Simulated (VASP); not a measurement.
PrScO3:

```
CELL_PARAMETERS angstrom
5.78040 0.00000 0.00000
0.00000 8.02500 0.00000
0.00000 0.00000 5.60770
ATOMIC_POSITIONS crystal
Pr 0.44930 0.25000 0.48788
Pr 0.05070 0.75000 0.98788
Pr 0.94930 0.25000 0.01212
Pr 0.55070 0.75000 0.51212
Sc 0.00000 0.00000 0.50000
Sc 0.50000 0.00000 0.00000
Sc 0.50000 0.50000 0.00000
Sc 0.00000 0.50000 0.50000
O 0.03950 0.25000 0.60520
O 0.46050 0.75000 0.10520
O 0.53950 0.25000 0.89480
O 0.96050 0.75000 0.39480
O 0.19920 0.05550 0.19770
O 0.30080 0.94450 0.69770
O 0.69920 0.44450 0.30230
O 0.80080 0.55550 0.80230
O 0.80080 0.94450 0.80230
O 0.69920 0.05550 0.30230
O 0.30080 0.55550 0.69770
O 0.19920 0.44450 0.19770
```

* Program: VASP 6.6.1
* Task: relaxation of cell and atoms
* Functional: PBE
* Potentials or basis: VASP PAW PBE potentials, release 64 (Pr_3, Sc_sv, O), 4f in core
* Cutoff: 600 eV
* k mesh: 4 × 3 × 4
* Occupations: gaussian, width 0.05 eV
* Spin: no spin polarisation

At the start: pressure 4.8 GPa; volume 13.01 Å³/atom.

Problem. How do energy, volume and symmetry change on relaxing?

Solution. Over 11 steps the energy falls by 6.2 meV/atom and the volume is 13.38 Å³/atom (+2.9 %); space group Pnma (No. 62, to 0.05 Å).

Step by step:
| step | energy change (eV) | largest force (eV/Å) | pressure (GPa) | volume (Å³) |
| --- | --- | --- | --- | --- |
| 1 | 0.0000 | 0.1593 | 4.83 | 260.13 |
| 2 | -0.0081 | 0.0863 | -4.33 | 275.18 |
| 3 | -0.1125 | 0.1080 | -0.08 | 267.64 |
| 4 | -0.1124 | 0.1087 | 0.01 | 267.49 |
| 5 | -0.1161 | 0.0908 | 0.03 | 267.48 |
| 6 | -0.1189 | 0.0618 | 0.09 | 267.45 |
| 7 | -0.1212 | 0.0386 | -0.12 | 267.79 |
| 8 | -0.1215 | 0.0374 | -0.22 | 267.95 |
| 9 | -0.1223 | 0.0321 | 0.24 | 267.21 |
| 10 | -0.1224 | 0.0292 | 0.13 | 267.39 |
| 11 | -0.1231 | 0.0131 | 0.02 | 267.59 |

Final structure:
```cif
data_structure
_symmetry_space_group_name_H-M 'P 1'
_symmetry_Int_Tables_number 1
_cell_length_a 5.8552
_cell_length_b 8.1060
_cell_length_c 5.6380
_cell_angle_alpha 90.000
_cell_angle_beta 90.000
_cell_angle_gamma 90.000
_cell_volume 267.59
loop_
_atom_site_label
_atom_site_type_symbol
_atom_site_fract_x
_atom_site_fract_y
_atom_site_fract_z
_atom_site_occupancy
Pr1 Pr 0.44492 0.25000 0.48493 1
Pr2 Pr 0.05508 0.75000 0.98493 1
Pr3 Pr 0.94492 0.25000 0.01507 1
Pr4 Pr 0.55508 0.75000 0.51507 1
Sc1 Sc 0.00000 0.00000 0.50000 1
Sc2 Sc 0.50000 0.00000 0.00000 1
Sc3 Sc 0.50000 0.50000 0.00000 1
Sc4 Sc 0.00000 0.50000 0.50000 1
O1 O 0.03926 0.25000 0.60676 1
O2 O 0.46074 0.75000 0.10676 1
O3 O 0.53926 0.25000 0.89324 1
O4 O 0.96074 0.75000 0.39324 1
O5 O 0.20063 0.05658 0.19979 1
O6 O 0.29937 0.94342 0.69979 1
O7 O 0.70063 0.44342 0.30021 1
O8 O 0.79937 0.55658 0.80021 1
O9 O 0.79937 0.94342 0.80021 1
O10 O 0.70063 0.05658 0.30021 1
O11 O 0.29937 0.55658 0.69979 1
O12 O 0.20063 0.44342 0.19979 1
```

The PBE cell relaxation behind this (20 atoms in its input) took 73 min (wall time) on one MPI rank of AMD EPYC 9R45 (Zen 5). Launch command: `mpirun -np 1 vasp_std > vasp.out`. The host was shared with other jobs.
